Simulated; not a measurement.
Molecular dynamics on a 2×2×2 supercell (32 atoms) of CaGaSiH (P3m1), relaxed with r2SCAN. Forces come from PBE: constant energy and volume (NVE), velocities drawn at 800 K, steps of 1 fs. Spin polarisation is off, nuclei are classical, and the run is far too short for thermal averages.

```yaml
crystal:
  lattice:
    - [8.135954586, 0.0, 0.0]
    - [-4.067977293, 7.0459433555, 0.0]
    - [0.0, 0.0, 9.5017182747]
  atoms:
    - { symbol: Ca, position: [0.1666666667, 0.3333333333, -0.000132136] }
    - { symbol: Ga, position: [0.0, 0.0, 0.2784865034] }
    - { symbol: Si, position: [0.3333333333, 0.1666666667, 0.2187567339] }
    - { symbol: H, position: [0.0, 0.0, 0.4606388987] }
    - { symbol: Ca, position: [0.1666666667, 0.3333333333, 0.499867864] }
    - { symbol: Ga, position: [0.0, 0.0, 0.7784865034] }
    - { symbol: Si, position: [0.3333333333, 0.1666666667, 0.7187567339] }
    - { symbol: H, position: [0.0, 0.0, 0.9606388987] }
    - { symbol: Ca, position: [0.1666666667, 0.8333333333, -0.000132136] }
    - { symbol: Ga, position: [0.0, 0.5, 0.2784865034] }
    - { symbol: Si, position: [0.3333333333, 0.6666666667, 0.2187567339] }
    - { symbol: H, position: [0.0, 0.5, 0.4606388987] }
    - { symbol: Ca, position: [0.1666666667, 0.8333333333, 0.499867864] }
    - { symbol: Ga, position: [0.0, 0.5, 0.7784865034] }
    - { symbol: Si, position: [0.3333333333, 0.6666666667, 0.7187567339] }
    - { symbol: H, position: [0.0, 0.5, 0.9606388987] }
    - { symbol: Ca, position: [0.6666666667, 0.3333333333, -0.000132136] }
    - { symbol: Ga, position: [0.5, 0.0, 0.2784865034] }
    - { symbol: Si, position: [0.8333333333, 0.1666666667, 0.2187567339] }
    - { symbol: H, position: [0.5, 0.0, 0.4606388987] }
    - { symbol: Ca, position: [0.6666666667, 0.3333333333, 0.499867864] }
    - { symbol: Ga, position: [0.5, 0.0, 0.7784865034] }
    - { symbol: Si, position: [0.8333333333, 0.1666666667, 0.7187567339] }
    - { symbol: H, position: [0.5, 0.0, 0.9606388987] }
    - { symbol: Ca, position: [0.6666666667, 0.8333333333, -0.000132136] }
    - { symbol: Ga, position: [0.5, 0.5, 0.2784865034] }
    - { symbol: Si, position: [0.8333333333, 0.6666666667, 0.2187567339] }
    - { symbol: H, position: [0.5, 0.5, 0.4606388987] }
    - { symbol: Ca, position: [0.6666666667, 0.8333333333, 0.499867864] }
    - { symbol: Ga, position: [0.5, 0.5, 0.7784865034] }
    - { symbol: Si, position: [0.8333333333, 0.6666666667, 0.7187567339] }
    - { symbol: H, position: [0.5, 0.5, 0.9606388987] }
kpoints:
  mp_grid: { grid: [3, 3, 2] }
hamiltonian:
  xc: pbe
scf:
  occupations: { method: fermi_dirac, width: 0.069 }
md:
  ensemble: nve
  temperature: 800
  timestep: 1.0
  n_steps: 20
  initial_velocities: maxwell_boltzmann
  seed: 3475
```

Run as `dft run input.yaml --threads 4 --pin off --max-ram 3686MiB --backend cpu --events-out ev --progress --plain --runs-dir out`. Wall time 6.7 min on 4 threads of Arm Neoverse V1, with other jobs on the host; peak host memory 2.3 GiB.

| step | t (fs) | T (K) | free energy F from step 0 (meV/atom) | kinetic energy (meV/atom) | largest force (eV/Å) |
| --- | --- | --- | --- | --- | --- |
| 0 | 0 | 800 | 0.0 | 100.2 | 0.18 |
| 1 | 1 | 794 | 0.8 | 99.4 | 0.32 |
| 2 | 2 | 775 | 3.1 | 97.1 | 0.47 |
| 3 | 3 | 747 | 6.7 | 93.5 | 0.59 |
| 4 | 4 | 712 | 11.1 | 89.1 | 0.75 |
| 5 | 5 | 674 | 15.9 | 84.3 | 0.91 |
| 6 | 6 | 635 | 20.8 | 79.5 | 1.06 |
| 7 | 7 | 599 | 25.3 | 75.0 | 1.21 |
| 8 | 8 | 567 | 29.3 | 71.1 | 1.34 |
| 9 | 9 | 541 | 32.6 | 67.8 | 1.47 |
| 10 | 10 | 520 | 35.2 | 65.1 | 1.58 |
| 11 | 11 | 504 | 37.2 | 63.1 | 1.68 |
| 12 | 12 | 492 | 38.6 | 61.7 | 1.78 |
| 13 | 13 | 484 | 39.7 | 60.6 | 1.86 |
| 14 | 14 | 477 | 40.5 | 59.8 | 1.94 |
| 15 | 15 | 472 | 41.2 | 59.1 | 2.01 |
| 16 | 16 | 466 | 41.9 | 58.4 | 2.07 |
| 17 | 17 | 460 | 42.7 | 57.6 | 2.12 |
| 18 | 18 | 451 | 43.7 | 56.5 | 2.16 |
| 19 | 19 | 441 | 45.0 | 55.2 | 2.20 |
| 20 | 20 | 428 | 46.7 | 53.6 | 2.23 |

The temperature goes from 800 K to 428 K in 20 fs. The atoms start on their lattice sites with kinetic energy alone, so much of it first passes into potential energy. The conserved energy stays within 0.15 meV an atom. By the last step the atoms have moved 0.13 Å in the root mean square, the drift of the whole cell taken out, 0.26 Å at most.

Positions (Å) and forces (eV/Å) at step 20:
```
Ca   0.053   2.270   0.054    -0.117   0.204  -0.078
Ga   0.008   0.068   2.647    -1.309  -1.009   0.097
Si   1.898   1.205   2.225     2.143  -0.330  -0.521
H   -0.062   0.031   4.587     0.199   0.095  -0.456
Ca  -0.031   2.350   4.727     0.608   0.004   0.331
Ga  -0.141   0.062   7.335     1.497  -0.413   0.569
Si   2.064   1.005   6.867    -0.491   1.531   0.010
H    0.000  -0.013   9.074    -0.160   0.074   0.239
Ca  -2.037   5.773  -0.088    -0.011   0.464   0.201
Ga  -1.964   3.526   2.675    -1.179  -0.254   0.069
Si  -0.064   4.710   2.165     1.258   0.134  -0.701
H   -1.778   3.539   4.405    -0.682   0.072   0.148
Ca  -2.132   5.871   4.697     0.353   0.075   0.054
Ga  -1.997   3.511   7.428    -0.671   0.021  -0.310
Si  -0.086   4.800   6.891     0.468  -0.995  -0.413
H   -2.112   3.467   9.125     0.176  -0.054   0.328
Ca   4.093   2.268  -0.012    -0.361   0.184  -0.008
Ga   4.209   0.003   2.589    -2.075  -0.273   0.592
Si   6.049   1.193   2.058     1.512   0.491  -0.214
H    4.102   0.021   4.361     0.038  -0.063   0.008
Ca   4.024   2.263   4.838    -0.097   0.341  -0.141
Ga   4.150  -0.009   7.368    -0.494   0.387   0.747
Si   6.089   1.167   6.778    -0.469   0.968  -0.236
H    4.142   0.005   9.313    -0.054  -0.052  -0.390
Ca   1.993   5.769  -0.016     0.133   0.280   0.291
Ga   2.032   3.498   2.626    -0.173   0.759   0.410
Si   4.077   4.697   2.066     0.229   0.140   0.282
H    2.067   3.554   4.475    -0.048   0.000  -0.209
Ca   2.203   5.918   4.737    -0.675  -0.444  -0.005
Ga   1.945   3.628   7.389     0.593  -1.148  -0.358
Si   4.064   4.793   6.927    -0.126  -1.082  -0.321
H    2.015   3.515   9.166    -0.013  -0.106  -0.018
```
